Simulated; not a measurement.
**CdAg: enthalpy against pressure**

CdAg, Pm-3m, a = 3.346 Å. The structure is a COD entry; whether it is the stable form wasn't checked. The program: r2SCAN, PAW, 500 eV, Γ-centred 12×12×12 mesh on 2 atoms, Gaussian smearing 0.10 eV; no spin polarisation. Cell and atoms are relaxed at each pressure, and no other structure is tried, so the rows at high pressure may lie past a change of phase. y is the enthalpy over the state at zero pressure; there V0 = 18.738 Å³/atom. The pressures are the targets, met within 0.03 GPa.

```
P (GPa) y (eV/atom)
   -1.0      -0.1176
    0.0       0.0000
    1.0       0.1162
    4.0       0.4578
   12.0       1.3267
   25.0            ?
   50.0       4.9706
   90.0       8.3522
```

Question: Fit y = c1 P + c2 P² + c3 P³ to the other rows, say what c1 and c2 mean, and predict the missing value.

Answer: Least squares on the rows shown. y = 0.11529 P − 0.00040219 P² + 1.6930×10⁻⁶ P³. Since dH/dP = V, c1 is V0: 0.11529 eV/GPa × 160.2 = 18.469 Å³ against 18.738; c2 = −V0/(2B0) gives B0 = 143 GPa, where a Birch–Murnaghan fit to the volumes of the same runs (not shown) gives 87 GPa: a cubic over this range folds the higher terms into c2. Above P = −c2/(3 c3) = 79 GPa the cubic's slope, the volume, would rise with pressure, so the form fails there. At P = 25.0 the fit asked for gives 2.6573 eV/atom. The run gave 2.6412 eV/atom, so the fit is 0.0161 eV/atom too high, 0.19 % of the span of the series, against an rms of 0.0017 eV/atom on the fitted rows. With a term in P⁴ added, a fit to the same known rows predicts 2.6389 eV/atom, so most of the miss is curvature that the known rows already hold. Also, this row ran on the mesh 14×14×14, its neighbour on 12×12×12, which can shift it a little.

The mesh isn't the same in all rows (12×12×12, 14×14×14).

Time and hardware: 8 of the runs behind this (inputs of 2 atoms) took 35 to 55 s of wall time each (median 43 s), on one thread of Arm Neoverse V1 or Arm Neoverse V2. Of these: r2SCAN cell relaxation, 35 s. Launch command: `dft run input.yaml --threads 1 --pin off --max-ram 2560MiB --backend cpu --events-out ev --progress --plain --runs-dir out`. The hosts were shared with other jobs. The program was a development build.
